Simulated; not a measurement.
ZnS with hydrogen replacing S: Gradients and hyperfine constants around a point defect

Defect: hydrogen replacing S, neutral cell, 48 atoms; a supercell of ZnS (wurtzite type, P6_3mc) built from a structure deposited in the COD, with the ions relaxed around the defect (PBE).

```cif
data_structure
_symmetry_space_group_name_H-M 'P 1'
_symmetry_Int_Tables_number 1
_cell_length_a 7.6220
_cell_length_b 11.4330
_cell_length_c 12.4680
_cell_angle_alpha 90.000
_cell_angle_beta 90.000
_cell_angle_gamma 120.000
_cell_volume 940.93
loop_
_atom_site_label
_atom_site_type_symbol
_atom_site_fract_x
_atom_site_fract_y
_atom_site_fract_z
_atom_site_occupancy
Zn1 Zn 0.18739 0.20752 0.01545 1
Zn2 Zn 0.16746 0.22178 0.50315 1
Zn3 Zn 0.16829 0.55065 0.00222 1
Zn4 Zn 0.16593 0.55620 0.50337 1
Zn5 Zn 0.16827 0.87982 0.00049 1
Zn6 Zn 0.16937 0.89392 0.49618 1
Zn7 Zn 0.68130 0.22164 0.00032 1
Zn8 Zn 0.65983 0.22161 0.49764 1
Zn9 Zn 0.66368 0.55124 0.00378 1
Zn10 Zn 0.66554 0.55579 0.50293 1
Zn11 Zn 0.67370 0.88920 0.00338 1
Zn12 Zn 0.66802 0.88965 0.50204 1
Zn13 Zn 0.32200 0.11385 0.22948 1
Zn14 Zn 0.33863 0.10734 0.74992 1
Zn15 Zn 0.29560 0.43049 0.25553 1
Zn16 Zn 0.33264 0.43961 0.75712 1
Zn17 Zn 0.34598 0.78607 0.25182 1
Zn18 Zn 0.33589 0.77655 0.75090 1
Zn19 Zn 0.85791 0.13471 0.25470 1
Zn20 Zn 0.84010 0.11112 0.75454 1
Zn21 Zn 0.82708 0.45006 0.25122 1
Zn22 Zn 0.83367 0.44271 0.75097 1
Zn23 Zn 0.82240 0.77368 0.25104 1
Zn24 Zn 0.83577 0.77640 0.75157 1
H25 H 0.10944 0.26342 0.23141 1
S26 S 0.17190 0.21949 0.69015 1
S27 S 0.16272 0.56115 0.18948 1
S28 S 0.16913 0.55288 0.69113 1
S29 S 0.15870 0.88333 0.18735 1
S30 S 0.16795 0.88637 0.68528 1
S31 S 0.66842 0.22773 0.18684 1
S32 S 0.67119 0.22039 0.68681 1
S33 S 0.63857 0.54718 0.19148 1
S34 S 0.66492 0.55330 0.69072 1
S35 S 0.68474 0.90539 0.19107 1
S36 S 0.67051 0.88914 0.69002 1
S37 S 0.32937 0.11431 0.42570 1
S38 S 0.34836 0.10178 0.93666 1
S39 S 0.33121 0.44410 0.44147 1
S40 S 0.32811 0.43157 0.94627 1
S41 S 0.33504 0.77905 0.43919 1
S42 S 0.34071 0.77287 0.93888 1
S43 S 0.83405 0.11256 0.44048 1
S44 S 0.85374 0.11217 0.94397 1
S45 S 0.83307 0.44600 0.43908 1
S46 S 0.83540 0.44352 0.93866 1
S47 S 0.83213 0.77730 0.43863 1
S48 S 0.83417 0.77342 0.93954 1
```

Atom numbers follow the list; atoms alike are taken as one site, whose name carries the number of the first.

The defect sits at fractional position (0.1094, 0.2634, 0.2314).

Method: Kohn–Sham DFT, PBE, plane waves and PAW, scalar-relativistic, collinear spin, 420 eV cutoff, Γ-centred 3×2×2 k-points, Fermi–Dirac smearing 0.01 eV. Start moments as typed (μB): 1 on each H, none on the rest.

V_zz is the principal component of the electric field gradient with the largest magnitude, η = (V_xx − V_yy)/V_zz and C_Q = eQV_zz/h.

Moments used: Q(2H) = 2.858 mb; Q(67Zn) = 122.0 mb; Q(33S) = -69.40 mb.

A_iso = (2μ₀/3) g_e μB g_N μN ρ_s(0)/(2S h), the Fermi-contact part, from the all-electron spin density at the nucleus; none is given for heavy atoms that carry spin.

The last gradient column comes from a run on the pure host: its own cell of 4 atoms at the same lattice, PBE, 10×10×6 k-points, ions relaxed with PBE. Small differences can come from the two k-meshes.

(1) What gradients do the nuclei at and around the defect feel?

## Answers

(1) The cell carries 1 unpaired electron (S = 1/2).

| site | atoms alike | distance (Å) | V_zz (10²¹ V/m²) | η | C_Q (MHz) | V_zz (η) in the pure host | m (μB) | A_iso (MHz) |
| --- | --- | --- | --- | --- | --- | --- | --- | --- |
| H | 1 | 0.00 | 0.87 | 0.07 | 0.060 | S 0.19 (0.00) | 0.04 | 84.2 (1H) |
| Zn15 | 1 | 1.74 | 3.11 | 0.32 | 9.16 | 0.022 (0.00) | 0.01 | 37.3 (67Zn) |
| Zn19 | 1 | 1.76 | 3.20 | 0.36 | 9.43 | 0.022 (0.00) | 0.01 | 43.9 (67Zn) |
| Zn13 | 1 | 2.88 | 4.12 | 0.91 | 12.2 | 0.022 (0.00) | 0.07 | 316.3 (67Zn) |
| Zn1 | 1 | 2.90 | 4.26 | 0.82 | 12.6 | 0.022 (0.00) | 0.07 | 306.8 (67Zn) |
| S31 | 1 | 3.23 | 2.65 | 0.69 | -4.45 | 0.19 (0.00) | 0.03 | 31.9 (33S) |
| S39 | 1 | 3.24 | 1.18 | 0.97 | -1.98 | 0.19 (0.00) | 0.00 | 4.7 (33S) |
| S43 | 1 | 3.25 | -1.37 | 0.78 | 2.30 | 0.19 (0.00) | 0.00 | 4.3 (33S) |
| S27 | 1 | 3.26 | 0.92 | 0.75 | -1.54 | 0.19 (0.00) | 0.01 | 11.7 (33S) |
| Zn2 | 1 | 3.48 | -0.46 | 0.51 | -1.35 | 0.022 (0.00) | 0.00 | 0.2 (67Zn) |
| Zn21 | 1 | 3.72 | -0.75 | 0.73 | -2.23 | 0.022 (0.00) | 0.00 | 0.2 (67Zn) |
| S33 | 1 | 3.74 | 1.99 | 0.29 | -3.35 | 0.19 (0.00) | 0.00 | 3.6 (33S) |
| S30 | 1 | 7.26 | 0.97 | 0.62 | -1.62 | 0.19 (0.00) | 0.00 | 3.6 (33S) |
| Zn18 | 1 | 7.95 | 0.57 | 0.24 | 1.67 | 0.022 (0.00) | 0.00 | 0.1 (67Zn) |

The nearest sites are listed, then the nearest (where missing) and the farthest of each element: 14 of 48 sites, with |V_zz| up to 2.42 on the others.

Against the pure host, among the host's own atoms, the gradient tensor moves most on Zn1 at 2.90 Å, by 4.24 along its most changed direction (V_zz from 0.022 to 4.26); on Zn18, the farthest listed (7.95 Å), it moves by 0.56. On S31, S43, S27 and S33 the largest value lies along another axis than in the host, so the two V_zz can't be compared directly.

The impurity has 2 Zn at 1.74–1.76 Å, angle 147°; also 2 Zn at 2.88–2.90 Å. It stands 0.9 Å off the host's site.

The defect repeats with the cell of 48 atoms, so it feels its images. Zn18 lies about as near to a second image as to the first, so V_zz and η there (zeros too) aren't those beside a lone defect. The shape of the repeated cell lowers the symmetry of the defect's site from 3m to 1, so η and the spread among like neighbours partly reflect the cell. With a gap of 0.3 eV on this mesh, small gradients can still move by 0.1 × 10²¹ V/m² or more as the k-mesh gets denser. The run lost most of its start moments on H; a state with other moments may lie lower. Where η is near 1 the sign of V_zz means little. Semilocal functionals spread defect spins too far and underestimate core polarisation.

Time and hardware: of two timed runs behind this (inputs of 4 to 48 atoms), the shorter needed 52 s of wall time and the longer 39 min, on 1 to 4 threads of Arm Neoverse N1 or Arm Neoverse V1. Launch command of the longer: `dft run input.yaml --threads 4 --pin off --max-ram 10240MiB --backend cpu --events-out ev --progress --plain --runs-dir out`. The machines were shared with other jobs. The program was a development build.
